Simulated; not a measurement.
CH in its lowest state found on the top face of a (100) slab of TaN (P-62m (No. 189)), 10 planes, outer planes N (top) and N (bottom); 1 a cell of 15.00 Å², its atoms last:

```yaml
crystal:
  lattice:
    - [2.89600, 0.00000, 0.00000]
    - [0.00000, 5.17892, 0.00000]
    - [0.00000, 0.00000, 28.11367]
  atoms:
    - { symbol: N, position: [0.00000, 0.30331, 0.30234] }
    - { symbol: Ta, position: [0.50000, 0.00000, 0.31192] }
    - { symbol: Ta, position: [0.00000, 0.50000, 0.36510] }
    - { symbol: N, position: [0.00000, 0.89337, 0.36510] }
    - { symbol: Ta, position: [0.50000, 0.00000, 0.41828] }
    - { symbol: N, position: [0.00000, 0.30331, 0.42786] }
    - { symbol: N, position: [0.00000, 0.80682, 0.46285] }
    - { symbol: Ta, position: [0.50000, 0.49964, 0.47082] }
    - { symbol: Ta, position: [0.00000, 0.99900, 0.52667] }
    - { symbol: N, position: [0.00000, 0.38826, 0.52351] }
    - { symbol: Ta, position: [0.50000, 0.52546, 0.57297] }
    - { symbol: N, position: [0.00000, 0.81880, 0.58936] }
    - { symbol: C, position: [0.00000, 0.65120, 0.62680] }
    - { symbol: H, position: [0.00000, 0.71856, 0.66379] }
```

All numbers below come from DFT PBEsol, scalar-relativistic, plane waves, PAW. Plane waves to 420 eV, a k mesh through Γ of 10×6×1 on the computed 14-atom cell and Gaussian smearing (0.10 eV); no spin polarisation. A dipole correction removes the field between periodic images along c.

The clean top face has a work function of 4.64 eV. Adsorption changes the slab's dipole along +c by Δp = +0.0626 e·Å a cell (+0.30 D an adsorbate).

Question: What change of work function does the Helmholtz equation give?

Answer: A sheet of dipoles makes a step in an electron's potential energy of −e·Δp/(ε0·A), and e/ε0 = 180.95 eV·Å for Δp in e·Å: −180.95 × (0.0626)/15.00 = -0.76 eV. This is the change of φ(top) − φ(bottom). If the bottom face is unmoved, φ(top) becomes 3.88 eV.

Question: How does that compare with the calculation?

Answer: φ(top) changes by -0.78 eV and φ(bottom) by -0.03 eV, so their difference changes by -0.75 eV. The bottom face hardly moves.

Question: What does the sign say about the electrons?

Answer: The change of dipole points out of the surface, so the work function falls. The molecule's own dipole can set this sign. Δp also holds the adsorbate's own dipole and the moves of the surface atoms, so it isn't a charge transfer alone.

Spin-orbit coupling is left out, which matters for the bands of heavy elements. Spin polarisation was left out, and a magnetic state may lie lower.

Wall-clock times, where recorded: PBEsol relaxation (4 runs, 2 to 14 atoms), 2.2 to 13 min each on 1 to 2 threads; PBEsol cell relaxation (6 atoms), 6.9 min on one thread. They ran on various Arm Neoverse and Intel Xeon processors (where recorded). Launch command of the longest: `dft run input.yaml --threads 2 --pin off --max-ram 5120MiB --backend cpu --events-out ev --progress --plain --runs-dir out`. Each time covers all that its run computed. Some hosts were shared, so the times are rough. The program was a development build.
